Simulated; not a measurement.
GaCl₃: settings compared

The command:

```bash
dft run input.yaml --threads 1 --pin off --max-ram 2560MiB --backend cpu --events-out ev --progress --plain --runs-dir out
```

Input:

```yaml
crystal:
  lattice:
    - [0.0, 6.818209, 0.0]
    - [5.941937, -3.409104, 0.0]
    - [-1.851042, 3.409104, -5.695179]
  atoms:
    - { symbol: Cl, position: [0.7369, 0.0, 0.0] }
    - { symbol: Cl, position: [0.2631, 0.0, 0.0] }
    - { symbol: Cl, position: [0.30765, 0.1744, 0.5591] }
    - { symbol: Cl, position: [0.69235, 0.8256, 0.4409] }
    - { symbol: Cl, position: [0.17873, 0.55276, 0.1953] }
    - { symbol: Cl, position: [0.82127, 0.44724, 0.8047] }
    - { symbol: Ga, position: [0.34131, 0.91264, 0.23002] }
    - { symbol: Ga, position: [0.65869, 0.08736, 0.76998] }
  symmetry: { tolerance: 0.0003 }
kpoints:
  mp_grid: { grid: [3, 3, 3], shift: [0, 0, 0] }
magnetization:
  spin_polarized: false
scf:
  occupations: { method: fermi_dirac }
hamiltonian:
  pseudopotentials: { kind: paw }
  xc: pbe
basis:
  ecutwfc: 420
output:
  forces: true
  stress: true
  eigenvalues: true
```

Origin of the cell: a database entry, scaled a little.

The smearing width isn't typed, so it takes its default of 0.1 eV.

Output of this run (shortened):

```
SCF iter   1: F=—  HF=-14051.680744 eV  Δρ=6.51e-4  dr2=6.36e-4
SCF iter   2: F=—  HF=-14051.681264 eV  Δρ=3.79e-4  dr2=2.37e-4
SCF iter   3: F=—  HF=-14051.681310 eV  Δρ=1.81e-4  dr2=4.61e-5
SCF iter   4: F=—  HF=-14051.681279 eV  Δρ=4.69e-5  dr2=6.12e-6
SCF iter   5: F=—  HF=-14051.681279 eV  Δρ=2.42e-5  dr2=2.03e-6
SCF iter   6: F=—  HF=-14051.681280 eV  Δρ=5.58e-6  dr2=1.05e-7
SCF iter   7: F=-14051.681280 eV  HF=-14051.681280 eV  Δρ=1.43e-6  dr2=6.54e-9
SCF 1 converged in 7 iterations: F = -14051.681280 eV  dr2 = 6.54e-9
SCF converged after 7 iterations
Free energy (F): -14051.681280 eV
Harris-Foulkes:  -14051.681280 eV  (|F-HF|=2.27e-9)
Internal energy: -14051.681280 eV  (E = F + TS)
E sigma→0 (E₀):  -14051.681280 eV
Fermi energy:    2.624425 eV
--- Per-component energies (eV) ---
  E_band       = -471.865368
  E_kinetic    = 1197.138311
  E_local      = -7555.369824  (includes V_loc(G=0)·N_el)
  E_nonlocal   = 1029.792107
  E_hartree    = 3259.701451
  E_xc         = -777.505096
  E_vxc        = -843.765396  (∫ρ·V_xc dr)
  E_paw        = -7942.572963  (= ΣΔE_a)
  E_vpaw       = -819.062833  (= ΣTr[D̂ρ^β])
  E_aug_tail   = 0.000312  (compensation charges beyond the density's cutoff)
  E_ewald      = -3262.865578
  E_smearing   = -0.000000  (= −TS)
  Σ components = -14051.681280   (vs F -14051.681280, Δ=0.00e0)
--- Forces (eV/Å), atoms counted from 1 ---
  atom   1  Cl    -0.000000     0.548090    -0.000000
  atom   2  Cl     0.000000    -0.548090     0.000000
  atom   3  Cl     0.362692    -0.000000    -0.638724
  atom   4  Cl    -0.362692     0.000000     0.638724
  atom   5  Cl    -0.720736    -0.000000     0.048668
  atom   6  Cl     0.720736     0.000000    -0.048668
  atom   7  Ga     0.070302     0.000000     0.129057
  atom   8  Ga    -0.070302    -0.000000    -0.129057
  max |Σ_I F_I| component: 0.00e0 eV/Å
--- Stress (GPa, compression-positive) ---
        4.052566       0.000000      -0.456692
        0.000000       2.490004       0.000000
       -0.456692       0.000000       3.603035
  P = ⅓ Tr σ = 3.3819 GPa (33.819 kbar)
```

The same input was run again with these changes:

1. `hamiltonian.xc` pbe → lda
2. `scf.algorithm` default → density_mixing
3. `scf.occupations.method` fermi_dirac → gaussian; `scf.occupations.width` default → 0.025; `scf.mixing.algorithm` default → broyden; `scf.mixing.beta` default → 0.2
4. `crystal.lattice` scaled; `scf.max_iter` default → 80

| run | end | SCF iterations | P (GPa) | max force component (eV/Å) | moment (μB) | ΔE(σ→0) (meV/atom) |
| --- | --- | --- | --- | --- | --- | --- |
| base | converged | 7 | 3.38 | 0.721 | – | 0 |
| 1 | converged | 8 | -0.08 | 0.279 | – | – |
| 2 | converged | 7 | 3.38 | 0.721 | – | 0.00 |
| 3 | converged | 8 | 3.38 | 0.721 | – | 0.00 |
| 4 | converged | 20 | -0.32 | 0.364 | – | – |

Energies are compared only where functional, datasets, charge and starting cell are the same.

Not properties of the system: run 4 (a lattice typed in bohr).

Run 4: no spin, though holes on the anions or broken bonds may carry moments.

Time of the base run: 6.5 s on 1 thread of Intel(R) Xeon(R) Platinum 8488C (Sapphire Rapids), on a shared host, peak memory 0.52 GiB, from the program's own first density.
